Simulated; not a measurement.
Crystal: TiNb.

```xyz
2
Lattice="1.6410 -2.3180 0.0000 1.6410 2.3180 0.0000 0.0000 0.0000 4.6459" Properties=species:S:1:pos:R:3 pbc="T T T"
Nb    0.0000    0.0000    0.0000
Ti    1.6410    0.0000    2.3230
```

The cell comes from a database or a generator and needn't be the stable form of this composition.

A run of the program on this cell left the log below. Logs are shortened: lines on timing, memory, paths and dates and some standing lists are left out, and cuts for length are marked.

```text
Warning: RAYON_NUM_THREADS=1 ignored (pool sized by the plan → 1); use --threads N
The last accepted step is kept in <dir> (removed where the run ends without a failure and the disk answers)
LAPW: plane waves up to 7.942 Å⁻¹, error target 1.0e-3 eV per atom; small_component_spin mean_spin; Ti in spheres of 1.377 Å, 12 of its electrons in bands, Dirac shells []; Nb in spheres of 1.377 Å, 29 of its electrons in bands, Dirac shells [] (how accurate: hamiltonian.pseudopotentials.lapw.basis_error, Limitations)
Engine: dft, x86_64-unknown-linux-gnu
Pseudopotentials: kind: all_electron
Pseudopotential: Nb, LAPW, valence charge 29, lapw/all_electron/scalar/gaussian/Nb, Koelling and Harmon's equation, gaussian nucleus
Pseudopotential: Ti, LAPW, valence charge 12, lapw/all_electron/scalar/gaussian/Ti, Koelling and Harmon's equation, gaussian nucleus
Functional definition: PBEsol
  exchange = pbesol_x
  correlation = pbesol_c
Crystal: 2 atoms, lattice volume = 35.346 Å³
Basis set: ecut = 240.34118789103397 eV, 291 PW (Γ), exchange–correlation at level 2
Bands: 25, of which v1, the nominal top of the filled ones, is band 21 counted from 1 (20 counted from 0)
Symmetry: 8 space group operations
Space group: Cmmm (ITA 65), of the structure as read, at distance tolerance 3.3e-5 Å
k-points: 124 of 600
Non-local potential: Nb, projectors of the file, none
Non-local potential: Ti, projectors of the file, none
Initial density: superposition of atomic densities (chi_scale 0.1, normalization cell, long waves kept (reshape's long-wave potential 0.00 eV rms))
Initial wavefunctions: plane waves of lowest kinetic energy (no species holds an atomic orbital)
Functional: x = pbesol(κ = 0.804, μ = 0.12345679012345678), c = pbesol(β = 0.046)
iter 1 solved again at ethr=1.35e-2 eV; its pass at ethr=1.00e-1 eV (dr2=5.53e0 eV) is discarded
SCF iter   1: F=—  HF=-127097.583875 eV  |F-HF|=—  |Δ(HF+E_count)|=         —  Δρ=6.95e-2  dr2=5.53e0  ethr=1.35e-2  ⟨swp⟩=2.0  Hψ=19106  notcnv=0
preconditioner: auto → Kerker (q_TF=auto, 2.797 Å⁻¹)  [metal: Δε(μ)=0.004 eV  Ē_g=3.802 eV  σ=0.050 eV  W_gap=0.02  n_scr=18 (ndim 8)  ℏωp=18.7 eV  f_vac=0.000  D(μ)=3.86/eV (n_scr^D=42)]
[... 82 lines left out ...]
SCF iter   1: F=—  HF=-127096.219153 eV  |F-HF|=—  |Δ(HF+E_count)|=         —  Δρ=9.11e-6  dr2=2.25e-8  ethr=6.11e-11  ⟨swp⟩=5.0  Hψ=21216  notcnv=0  reapply=54
preconditioner: auto → Kerker (q_TF=auto, 2.870 Å⁻¹)  [metal: Δε(μ)=0.017 eV  Ē_g=4.237 eV  σ=0.050 eV  W_gap=0.08  n_scr=18 (ndim 8)  ℏωp=20.3 eV  f_vac=0.000  D(μ)=2.43/eV (n_scr^D=30)]
SCF iter   2: F=-127096.219153 eV  HF=-127096.219153 eV  |F-HF|=2.60e-8  |Δ(HF+E_count)|=   5.71e-8  Δρ=6.64e-6  dr2=2.18e-8  ethr=5.50e-11  ⟨swp⟩=2.0  Hψ=9567  notcnv=0
SCF 7 converged in 2 iterations: F = -127096.219153 eV  dr2 = 2.18e-8
relax step   7: F+E_penalty+E_count = -127096.21915261 eV  Δ(F+E_penalty+E_count) = -2.164e-6 eV  max|allowed force component| = 1.849e-31 eV/Å  Δτ_max = 0.0000 Å  P = +20.003 GPa  Ω = 30.235 Å³  stress off target by 1.51e-2 GPa  SCF on the basis re-selected at this cell (its energy is not comparable with the rows above)  (2 SCF iters)
basis re-selected at this cell: Δ(F+E_penalty+E_count) = -2.164e-6 eV, ΔP = -0.000 GPa vs the last step (what re-selecting the basis moved, after the strain that the cell walked since its last selection, with what the two solves' SCF thresholds leave and, on support functions, any second-order correction that the steps lacked; it is no measure of the basis error at this ecutwfc). This SCF's stress stands 1.51e-2 GPa from its target on what of the cell is left free (relax.cell.stress_tol is 5.00e-2 GPa) and its largest allowed force component is 1.85e-31 eV/Å (relax.f_tol is 5.00e-3 eV/Å): within both
SCF converged after 2 iterations
Free energy (F): -127096.219153 eV
Harris-Foulkes:  -127096.219153 eV  (|F-HF|=2.60e-8)
Internal energy: -127096.198379 eV  (E = F + TS)
E sigma→0 (E₀):  -127096.208766 eV
Entropy (-TS):   -0.020774 eV (-10.387 meV/atom)
Fermi energy:    19.968888 eV
--- Per-component energies (eV) ---
  E_band       = -3755.740439
  E_kinetic    = 130912.080996
  E_xc         = -4308.510339
  E_electrostatic = -253699.769036  (all electrons and nuclei)
  E_smearing   = -0.020774  (= −TS)
  E_closure    = 0.000000  (closes the sum)
  E_atoms      = -127078.359287  (free atoms, spherical and without spin; not in F)
  Σ components = -127096.219153   (vs F -127096.219153, Δ=0.00e0)
  Basis errors (estimates in eV, not in F): energy 2.0e-4 per atom: plane waves 1.6e-4 (9.0e-5 summed), levels above the bands 6.1e-20, relativity 5.2e-9, radial functions 4.0e-5, core shells 1.6e-6; eigenvalues (radial functions only) 7.1e-7; not estimated: angular momenta, meshes, grids; target (lapw.basis_error) 1.0e-3; muffin-tin radii Ti 1.308 Å, Nb 1.308 Å
--- Forces (eV/Å), atoms counted from 1 ---
  atom   1  Nb    -0.00000000     0.00000000     0.00000000
  atom   2  Ti    -0.00000000     0.00000000     0.00000000
  max |Σ_I F_I| component: 4.19e-31 eV/Å
--- Stress (GPa, compression-positive) ---
       20.000940       0.000000      -0.000000
        0.000000      20.015124       0.000000
       -0.000000       0.000000      19.993767
  P = ⅓ Tr σ = 20.0033 GPa (200.033 kbar)
--- Relaxed structure (6 steps of the walk, 6 accepted, 1 SCFs on fresh bases) ---
  F+E_penalty+E_count = -127096.21915261 eV   max|allowed force component| = 1.849e-31 eV/Å   (the final SCF, on the basis selected at the relaxed cell)
  cell:  # Å, volume = 30.2349 Å³
    - [1.5450111588895956, -2.2154485582618078, 0.0]
    - [1.5450111588895956, 2.2154485582618078, 0.0]
    - [0.0, 0.0, 4.4165751029136775]
  atoms:
    - { symbol: Nb, position: [1.8337948899413124e-36, 1.8337948899413124e-36, 0.0] }
    - { symbol: Ti, position: [0.5, 0.5, 0.5] }
```

Q: What input gives this log?

A: Relaxation of cell and atoms with PBEsol, no spin polarisation. The files as run (others can give the same):

input.yaml
```yaml
crystal:
  lattice:
    - [1.64100443, -2.31804545, 0.0]
    - [1.64100443, 2.31804545, 0.0]
    - [0.0, 0.0, 4.64594597]
  atoms:
    - { symbol: Nb, position: [0.0, 0.0, 0.0] }
    - { symbol: Ti, position: [0.5, 0.5, 0.5] }
kpoints:
  mp_grid: { grid: [10, 10, 6] }
scf:
  occupations: { method: fermi_dirac, width: 0.05 }
hamiltonian:
  xc: pbesol
  pseudopotentials: { kind: all_electron, lapw: { basis_error: 0.001 } }
output:
  forces: true
  stress: true
relax:
  f_tol: 0.005
  max_steps: 60
  cell: { p_target: 20 }
```

Potentials or basis: all-electron LAPW, scalar-relativistic.
Command:
```bash
$ dft run input.yaml --threads 1 --pin off --max-ram 3072MiB --backend cpu --events-out ev --progress --plain --runs-dir out
```

The PBEsol cell relaxation behind this (2 atoms in its input) took 4.8 min of wall time on one thread of Intel Xeon at 2.5 GHz (Skylake/Cascade Lake), with a peak memory of 0.53 GiB. The host was shared, so the time is rough. The program was a development build.
